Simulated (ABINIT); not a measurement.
Set up this calculation in ABINIT 10.8.3 (patched build), as the native input.

| Quantity | Value |
| --- | --- |
| Task | single point |
| Functional | PW91 |
| Potentials or basis | JTH PAW PBE v2.0 |
| Cutoff | 626 eV |
| k mesh | 8 × 8 × 8 |
| Occupations | fermi-dirac, width 0.05 eV |
| Spin | no spin polarisation |
| Fine-grid cutoff | 1224.51 eV |

Crystal: HgSe.

```xyz
2
Lattice="0.0000 2.9046 2.9046 2.9046 0.0000 2.9046 2.9046 2.9046 0.0000" Properties=species:S:1:pos:R:3 pbc="T T T"
Hg    0.0000    0.0000    0.0000
Se    2.9046    2.9046    2.9046
```

Measurements of this composition are mostly on another form, of space group No. 216.

One way to write it, as run:

run.abi

```
# Pseudopotentials
pp_dirpath "./"
pseudos "Hg.GGA_PBE-JTH.xml, Se.GGA_PBE-JTH.xml"

# Structure
acell 3*1.0
rprim
     0.0000000000     5.4889211783     5.4889211783
     5.4889211783     0.0000000000     5.4889211783
     5.4889211783     5.4889211783     0.0000000000
ntypat 2
znucl 80 34
natom 2
typat 1 2
xred
     0.0000000000     0.0000000000     0.0000000000
     0.5000000000     0.5000000000     0.5000000000

# Plane-wave basis
ecut 23.0
pawecutdg 45.0
pawxcdev 0

# k points
kptopt 1
ngkpt 8 8 8
nshiftk 1
shiftk 0.0 0.0 0.0

# Exchange and correlation
ixc -109134

# Bands and occupations
nband 13
occopt 3
tsmear 0.05 eV

# SCF cycle
nstep 100
tolvrs 1.0e-9

# Output
iomode 3
prtwf 0
prtden 0
prteig 0
prtebands 0
enunit 1
```

Potentials or basis: JTH PAW PBE v2.0.

Run with:

```sh
$ abinit run.abi > log 2>&1
```

Results of the run:

The pressure is -0.5 GPa. The band gap on the k mesh is none (metal or under the smearing width). The valence electrons inside the program's atomic spheres are Hg 9.89; Se 3.82.

Caveat: the PAW data sets were made with another functional, which shifts forces and pressure a little.

Wall time 95 s on 1 thread of Arm Neoverse N1 (shared host), peak memory 0.13 GiB.
